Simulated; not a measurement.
Runs of the program on LaS. The structure is cubic, space group Fm-3m (No. 225). Conventional cell: a = 5.854 Å, b = 5.854 Å, c = 5.854 Å, α = 90.00°, β = 90.00°, γ = 90.00°. Around La (site symmetry m-3m) lie 6 S at 2.93 Å. S (site symmetry m-3m) has 6 La at 2.93 Å as nearest neighbours.

| task | level | cell | k mesh | q mesh | points for each segment of the path | gap on the mesh (eV) | pressure (GPa) | relaxed volume (Å³/atom) |
| --- | --- | --- | --- | --- | --- | --- | --- | --- |
| relaxation of cell and atoms | revPBE+D3(BJ) | relaxed | 8 × 8 × 8 | - | - | none | 0.0 | (a) |
| relaxation of cell and atoms | BLYP+D4 | relaxed | 8 × 8 × 8 | - | - | none | 0.0 | 25.39 |
| phonons | LDA | as given | 6 × 6 × 6 | 2 × 2 × 2 | 8 | none | - | - |
| relaxation of cell and atoms | BLYP+D3(BJ) | relaxed | 8 × 8 × 8 | - | - | none | 0.0 | 24.87 |
| relaxation of cell and atoms | RPBE+D4 | relaxed | 8 × 8 × 8 | - | - | none | 0.0 | 24.73 |

Alike in all rows: potentials or basis built-in PAW; no spin polarisation; cutoff (eV) 420; smearing fermi-dirac 0.05 eV.

**Question.** Fill in the values left out.

**Answer.** (a) 24.32.

Caveats: the PAW data sets come from PBE, with cores solved anew for the run's functional, which leaves a small shift of forces and pressure; the plane-wave basis is chosen anew once the cell has moved, so the energies of steps on either side of that aren't comparable (some runs); pairwise dispersion overbinds metals, which lowers pressure and volume (some runs).

A k mesh can miss the band edges, and the runs leave out spin-orbit coupling on La.

A gap of «none» marks a metal or a gap under the smearing width.

Runs at the PBE level aren't shown here.

Wall time of the runs: BLYP+D3(BJ) cell relaxation (2 atoms), 1.8 s; RPBE+D4 cell relaxation (2 atoms), 1.9 s; BLYP+D4 cell relaxation (2 atoms), 1.9 s; revPBE+D3(BJ) cell relaxation (2 atoms), 2.2 s; LDA phonon run, 7.5 s. They ran on 2 threads of Intel Xeon 6975P-C (Granite Rapids). Launch command: `dft run input.yaml --threads 2 --pin off --max-ram 5632MiB --backend cpu --events-out ev --progress --plain --runs-dir out`. Each time covers all that its run computed. The hosts were shared, so the times are rough. The program was a development build.
